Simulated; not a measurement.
**C on a Ga site in GaAs**

The calculation used DFT LDA, scalar-relativistic, plane waves, PAW. Settings: 420 eV cutoff, 3×3×3 k-mesh, Gaussian smearing of 0.02 eV, collinear spin in charge 0 alone.

Host crystal, relaxed:

```
CELL_PARAMETERS angstrom
0.00000 2.80169 2.80169
2.80169 0.00000 2.80169
2.80169 2.80169 0.00000
ATOMIC_POSITIONS crystal
Ga 0.00000 0.00000 0.00000
As 0.75000 0.75000 0.75000
```

Supercell of 32 atoms, rows in host cell vectors: 1 1 -3; -3 1 1; 1 1 1. Atoms relax at the host's cell from a start displaced at random by 0.06 Å near the defect, so other minima may exist. The cell is small, so energies carry finite-size errors of tenths of an eV. The host's Kohn–Sham gap is 0.49 eV.

Starting moments were lost in some runs.

Defect: C on a Ga site at (0.000, 0.000, 0.000) of the host cell, charge 0.

Give the relaxed supercell.

```xyz
32
Lattice="-5.6034 -5.6034 5.6034 5.6034 -5.6034 -5.6034 5.6034 5.6034 5.6034" Properties=species:S:1:pos:R:3 pbc="T T T"
C     2.7982   -5.6040   -2.8058
Ga    5.5381   -2.8638   -2.7705
Ga    0.0583   -5.6391   -0.0659
Ga    2.8336   -2.8642   -0.0660
Ga    5.6619    0.0346    0.0578
Ga    2.7983   -5.6041    2.7975
Ga    5.6618   -2.7403    2.8328
Ga   -0.0653   -0.0357    0.0578
Ga   -2.8051   -5.6039    2.7975
Ga   -0.0653   -2.7403    2.7627
Ga    2.7982   -0.0006    2.7976
Ga    5.6618    2.7394    2.7626
Ga    2.7632   -2.8642    5.6611
Ga   -2.8400   -2.7406    5.5376
Ga   -0.0654    0.0345    5.5375
Ga    2.8335    2.8628    5.6610
As    7.1847   -1.2177    1.5806
As    4.0154   -4.3868   -4.0228
As    4.1798   -1.4366    4.2336
As    1.5813   -4.3869   -1.5887
As    4.2344   -1.3819   -1.3696
As    1.3622   -7.0401    1.4160
As    4.2343   -4.1679    1.4162
As    4.2344    4.1667    4.1791
As    1.3622   -1.3820    6.9649
As   -1.3690   -4.2224    1.3616
As    1.4167   -1.4367    1.3615
As    4.1800    1.4354    1.3617
As    1.3623   -4.1679    4.1790
As   -4.2411   -4.2224    4.2337
As   -1.5882   -1.2176    4.0148
As    1.4166    1.4355    4.2337
```
Around the defect: 4 As at 2.11 Å. The run ended with a moment of 0.00 μB, which may not be the ground spin state.

Cost: 3 runs of about 110 core-minutes in all, on Intel Xeon Processor @ 2.70GHz (shared hosts).